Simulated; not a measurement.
# NMR crystallography of AlH3 with oxygen replacing H: given against relaxed positions

Start: a supercell of AlH3 (space group R-3c) built from an entry of the Crystallography Open Database (COD), with all atoms left at the host's positions.

Space group C2 (No. 5); a = 9.3698, b = 8.8618, c = 6.4483 Å, β = 94.40°.

```
site  Wyckoff  site symmetry       x       y       z
 Al1       4c              1  0.0000  0.0000  0.7500
 Al2       4c              1  0.5000  0.0000  0.7500
 Al3       4c              1  0.2500  0.2500  0.2500
 Al4       4c              1  0.2500  0.7500  0.2500
   O       2a              2  0.5000  0.9360  0.0000
 H10       2a              2  0.5000  0.4360  0.0000
 H11       4c              1  0.7500  0.1860  0.5000
 H13       4c              1  0.5930  0.1570  0.1860
 H14       4c              1  0.5930  0.6570  0.1860
 H15       4c              1  0.3430  0.9070  0.6860
 H16       4c              1  0.8430  0.9070  0.6860
 H21       2b              2  0.5000  0.0640  0.5000
 H22       2b              2  0.5000  0.5640  0.5000
 H23       4c              1  0.2500  0.8140  0.0000
 H25       4c              1  0.4070  0.8430  0.3140
 H26       4c              1  0.4070  0.3430  0.3140
 H27       4c              1  0.6570  0.0930  0.8140
 H28       4c              1  0.1570  0.0930  0.8140
```

One atom of each set is listed; the run and its k-mesh use a cell of 32 atoms with edges of 6.45, 6.45, 6.45 Å.

Level of theory: DFT, PBE, plane waves and PAW, scalar-relativistic, collinear spin, 420 eV cutoff, Γ-centred 3×3×3 k-points, Fermi–Dirac smearing 0.01 eV. Start moments as typed (μB): 1 on each O, none on the rest.

The largest force at the start is 0.68 eV/Å. Relaxing the ions at fixed cell moves them by 0.180 Å at most (atom 17, H) and 0.084 Å rms.

```json
{"site": "Al1", "moved (Å)": "0.024", "first shell before": "6 H at 1.71 Å", "first shell after": "6 H at 1.71–1.73 Å", "V_zz before (10²¹ V/m²)": "0.10", "η before": "0.79"}
{"site": "Al2", "moved (Å)": "0.083", "first shell before": "5 H at 1.71 Å, 1 O at 1.71 Å", "first shell after": "5 H at 1.72–1.76 Å, 1 O at 1.74 Å", "V_zz before (10²¹ V/m²)": "-3.25", "η before": "0.03"}
{"site": "Al3", "moved (Å)": "0.041", "first shell before": "6 H at 1.71 Å", "first shell after": "6 H at 1.70–1.73 Å", "V_zz before (10²¹ V/m²)": "-0.41", "η before": "0.22"}
{"site": "Al4", "moved (Å)": "0.022", "first shell before": "6 H at 1.71 Å", "first shell after": "6 H at 1.70–1.73 Å", "V_zz before (10²¹ V/m²)": "-0.53", "η before": "0.18"}
{"site": "O", "moved (Å)": "0.134", "first shell before": "2 Al at 1.71 Å, angle 141°", "first shell after": "2 Al at 1.74 Å, angle 138°", "V_zz before (10²¹ V/m²)": "6.45", "η before": "0.69"}
{"site": "H13", "moved (Å)": "0.083", "first shell before": "2 Al at 1.71 Å, angle 141°", "first shell after": "2 Al at 1.70–1.76 Å, angle 141°", "V_zz before (10²¹ V/m²)": "1.31", "η before": "0.16"}
{"site": "H15", "moved (Å)": "0.180", "first shell before": "2 Al at 1.71 Å, angle 141°", "first shell after": "2 Al at 1.70–1.75 Å, angle 131°", "V_zz before (10²¹ V/m²)": "1.32", "η before": "0.16"}
{"site": "H21", "moved (Å)": "0.011", "first shell before": "2 Al at 1.71 Å, angle 141°", "first shell after": "2 Al at 1.72 Å, angle 137°", "V_zz before (10²¹ V/m²)": "1.31", "η before": "0.15"}
{"site": "H25", "moved (Å)": "0.170", "first shell before": "2 Al at 1.71 Å, angle 141°", "first shell after": "2 Al at 1.71–1.74 Å, angle 135°", "V_zz before (10²¹ V/m²)": "1.32", "η before": "0.17"}
{"site": "H27", "moved (Å)": "0.066", "first shell before": "2 Al at 1.71 Å, angle 141°", "first shell after": "2 Al at 1.71–1.76 Å, angle 145°", "V_zz before (10²¹ V/m²)": "1.32", "η before": "0.14"}
```

Question: How do the gradients change?

Answer: 

```tsv
site	V_zz after	η after	change of V_zz
Al1	0.28	0.65	+0.18
Al2	-3.45	0.06	-0.20
Al3	-0.76	0.41	-0.35
Al4	-0.81	0.18	-0.28
O	1.60	0.36	–
H13	1.21	0.17	-0.10
H15	1.11	0.27	-0.21
H21	1.20	0.20	-0.11
H25	1.18	0.21	-0.14
H27	1.24	0.13	-0.08
```

The largest change of V_zz along a kept axis is on Al3, from -0.41 to -0.76. The whole tensor moves most on O, by 6.71 along its most changed direction. In per cent, |V_zz| changes by +6 on Al (all sites that start above 2, bar those whose gradient vanishes or changes sign or whose main axis turns by over 40°). Where |V_zz| stays above 0.1 and the axes keep their order, η moves most on Al3, from 0.22 to 0.41. On Al4 V_xx and V_yy change places (or their axes turn by over 50°), so the two values of η hide a larger change. On O the largest principal value lies along another axis in the second run, so the two V_zz can't be compared directly. The table leaves out 8 of the 18 sites, with |V_zz| up to 1.34; their tensors move by 0.12 at most along any direction. The statements above cover all sites. The electronic state changes along with the positions (absolute moment from 1.0 to 0.0 μB), so the changes aren't those of geometry alone. The host's own positions weren't relaxed first, so part of the change far from the defect can be the host's relaxation.

The defect repeats with the cell of 32 atoms, so it feels its images: sites between two images don't show the values beside a lone defect, and zeros or small values of η there can come from the images' arrangement. Al and H carry a gradient in the pure host already, so the values there aren't the defect's effect alone. The defect cell has no gap above 0.1 eV on its mesh, so the values can hang on the smearing and the k-mesh.
Before: The run lost most of its start moments on O; a state with other moments may lie lower. The neighbours have not yet relaxed around the defect (largest force 0.68 eV/Å), so a real crystal will differ.
After: The relaxation keeps the site symmetry 2 of the start, so the impurity can move only along its axis; a distortion that would localise the partly filled state isn't explored. The start moments die out, and the run ends without spin.

Run times: of two timed runs behind this (inputs of 32 atoms), the shorter took 39 s of wall time and the longer 2.4 min, on one thread of Intel Xeon Platinum 8488C (Sapphire Rapids). Launch command: `dft run input.yaml --threads 1 --pin off --max-ram 2560MiB --backend cpu --events-out ev --progress --plain --runs-dir out`. The machines were shared with other jobs. The program was a development build.
